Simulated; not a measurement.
# Zr5Si6GeO24: the cost of one run

Method: DFT PBE, scalar-relativistic, plane waves, PAW.

2 further runs of the same task are left out: 2 set aside as unsound or not needed.

**1. The structure to begin with**

The cell holds 36 atoms (GeO24Si6Zr5): a = 6.678 Å, b = 6.678 Å, c = 10.195 Å, α = 109.12°, β = 109.12°, γ = 90.00°.

The coordinates of this cell stand in the input of its own run.

The host was relaxed before at PBE: a = 6.678 Å, b = 6.678 Å, c = 6.023 Å, α = 90.00°, β = 90.00°, γ = 90.00° (conventional cell), 11.191 Å³/atom.

Places, in fractions of the supercell: Ge in place of Zr at (0.333, 0.333, 0.667). The start keeps the symmetry of the ideal site.

Earlier runs gave the host's free energy in this supercell, -42589.274 eV, its gap, 4.59 eV.

**2. Charge 0, atoms relaxed**

File input.yaml:

```yaml
crystal:
  lattice:
    - [0.0, 6.6775195375, 0.0]
    - [-6.6775195375, 0.0, 0.0]
    - [3.3387597687, -3.3387597687, 9.0352168343]
  atoms:
    - { symbol: Ge, position: [0.3333333333, 0.3333333333, 0.6666666667] }
    - { symbol: Zr, position: [0.0, 0.0, 0.0] }
    - { symbol: Zr, position: [0.6666666667, 0.6666666667, 0.3333333333] }
    - { symbol: Zr, position: [0.5833333333, 0.0833333333, 0.1666666667] }
    - { symbol: Zr, position: [0.25, 0.75, 0.5] }
    - { symbol: Zr, position: [0.9166666667, 0.4166666667, 0.8333333333] }
    - { symbol: Si, position: [0.5, 0.5, 0.0] }
    - { symbol: Si, position: [0.1666666667, 0.1666666667, 0.3333333333] }
    - { symbol: Si, position: [0.8333333333, 0.8333333333, 0.6666666667] }
    - { symbol: Si, position: [0.0833333333, 0.5833333333, 0.1666666667] }
    - { symbol: Si, position: [0.75, 0.25, 0.5] }
    - { symbol: Si, position: [0.4166666667, 0.9166666667, 0.8333333333] }
    - { symbol: O, position: [0.2561285, 0.4398883867, 0.8797767734] }
    - { symbol: O, position: [0.9227951667, 0.1065550534, 0.2131101067] }
    - { symbol: O, position: [0.5894618333, 0.77322172, 0.54644344] }
    - { symbol: O, position: [0.02322172, 0.3394618333, 0.04644344] }
    - { symbol: O, position: [0.6898883867, 0.0061285, 0.3797767734] }
    - { symbol: O, position: [0.3565550534, 0.6727951667, 0.7131101067] }
    - { symbol: O, position: [0.02322172, 0.7069816067, 0.04644344] }
    - { symbol: O, position: [0.6898883867, 0.3736482734, 0.3797767734] }
    - { symbol: O, position: [0.3565550534, 0.0403149401, 0.7131101067] }
    - { symbol: O, position: [0.2903149401, 0.1065550534, 0.2131101067] }
    - { symbol: O, position: [0.9569816067, 0.77322172, 0.54644344] }
    - { symbol: O, position: [0.6236482734, 0.4398883867, 0.8797767734] }
    - { symbol: O, position: [0.5601116133, 0.7438715, 0.1202232266] }
    - { symbol: O, position: [0.22677828, 0.4105381667, 0.45355656] }
    - { symbol: O, position: [0.8934449466, 0.0772048333, 0.7868898933] }
    - { symbol: O, position: [0.3272048333, 0.6434449466, 0.2868898933] }
    - { symbol: O, position: [0.9938715, 0.3101116133, 0.6202232266] }
    - { symbol: O, position: [0.6605381667, 0.97677828, 0.95355656] }
    - { symbol: O, position: [0.9596850599, 0.6434449466, 0.2868898933] }
    - { symbol: O, position: [0.6263517266, 0.3101116133, 0.6202232266] }
    - { symbol: O, position: [0.2930183933, 0.97677828, 0.95355656] }
    - { symbol: O, position: [0.22677828, 0.0430183933, 0.45355656] }
    - { symbol: O, position: [0.8934449466, 0.7096850599, 0.7868898933] }
    - { symbol: O, position: [0.5601116133, 0.3763517266, 0.1202232266] }
  host:
    lattice:
      - [-3.3387597687, 3.3387597687, 3.0117389448]
      - [3.3387597687, -3.3387597687, 3.0117389448]
      - [3.3387597687, 3.3387597687, -3.0117389448]
    atoms:
      - { symbol: Zr, position: [0.0, 0.0, 0.0] }
      - { symbol: Zr, position: [0.75, 0.25, 0.5] }
      - { symbol: Si, position: [0.5, 0.5, 0.0] }
      - { symbol: Si, position: [0.25, 0.75, 0.5] }
      - { symbol: O, position: [0.1359052734, 0.3196651601, 0.8162401133] }
      - { symbol: O, position: [0.0696651601, 0.7534250468, 0.6837598867] }
      - { symbol: O, position: [0.0696651601, 0.3859052734, 0.3162401133] }
      - { symbol: O, position: [0.5034250468, 0.3196651601, 0.1837598867] }
      - { symbol: O, position: [0.6803348399, 0.4965749532, 0.8162401133] }
      - { symbol: O, position: [0.6140947266, 0.9303348399, 0.6837598867] }
      - { symbol: O, position: [0.2465749532, 0.9303348399, 0.3162401133] }
      - { symbol: O, position: [0.6803348399, 0.8640947266, 0.1837598867] }
basis:
  ecutwfc: 420
  xc_grid: 2
kpoints:
  mp_grid: { grid: [2, 2, 2], shift: [0.0, 0.0, 0.0] }
hamiltonian:
  xc: pbe
scf:
  occupations: { method: gaussian, width: 0.02 }
output:
  forces: true
  stress: false
  eigenvalues: true
  charged_corrections: { defect_position: [0.33333333, 0.33333333, 0.66666667] }
relax:
  adjacent_minimum: "off"
  f_tol: 0.03
  max_steps: 40
```

Command:

```
dft run input.yaml --threads 8 --pin off --max-ram 16384MiB --backend cpu --events-out ev --progress --plain --runs-dir out
```

Q: Estimate wall time and peak memory on 8 threads of Arm Neoverse V1, shared host.

About 14 s, with a peak of 1.5 GiB.
